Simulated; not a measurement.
# ZrZn: one input, then a changed one

The cell comes from COD entry 1540230, which wasn't checked; take it as a given geometry. The listed cell was then made from it by scaling, straining or moving an atom.

First run: DFT, r2SCAN, PAW with the program's default frozen-core files, scalar-relativistic.

Command: `dft run input.yaml --threads 1 --pin off --max-ram 2048MiB --backend cpu --events-out ev --progress --plain --runs-dir out` The run took 3 min on 1 thread of Arm Neoverse V1, with other jobs on the host.

```yaml
crystal:
  lattice:
    - [3.336, 0.0, 0.0]
    - [0.0, 3.336, 0.0]
    - [0.0, 0.0, 3.336]
  atoms:
    - { symbol: Zr, position: [0.50954022, 0.51645906, 0.52765272] }
    - { symbol: Zn, position: [-0.03306223, 0.00662536, 0.00112843] }
kpoints:
  mp_grid: { grid: [7, 7, 7] }
scf:
  occupations: { method: fermi_dirac, width: 0.05 }
hamiltonian:
  xc: r2scan
  pseudopotentials: { kind: paw }
output:
  forces: true
  stress: true
  efg: { contact_densities: true }
  write_density: true
  write_potential: true
  elf: true
  volumetric_format: npy
relax:
  f_tol: 0.01
  max_steps: 80
  cell: {}
```

Result: converged; relaxed volume 18.346 Å³/atom; 43 SCF iterations in all.

The input is then changed:

```diff
@@ -8,7 +8,7 @@
     - { symbol: Zn, position: [-0.03306223, 0.00662536, 0.00112843] }
 kpoints:
-  mp_grid: { grid: [7, 7, 7] }
+  mp_grid: { grid: [7, 7, 7], shift: [0.5, 0.5, 0.5] }
 scf:
-  occupations: { method: fermi_dirac, width: 0.05 }
+  occupations: { method: tetrahedron_uncorrected }
 hamiltonian:
   xc: r2scan
@@ -18,11 +18,9 @@
   stress: true
   efg: { contact_densities: true }
-  write_density: true
-  write_potential: true
-  elf: true
-  volumetric_format: npy
 relax:
   f_tol: 0.01
   max_steps: 80
   cell: {}
+basis:
+  xc_grid: 2
```

Question: What does the second run give?

Answer: It converged; energy at zero smearing +14.8 meV/atom from the first run; relaxed volume 18.361 Å³/atom; 40 SCF iterations in all.
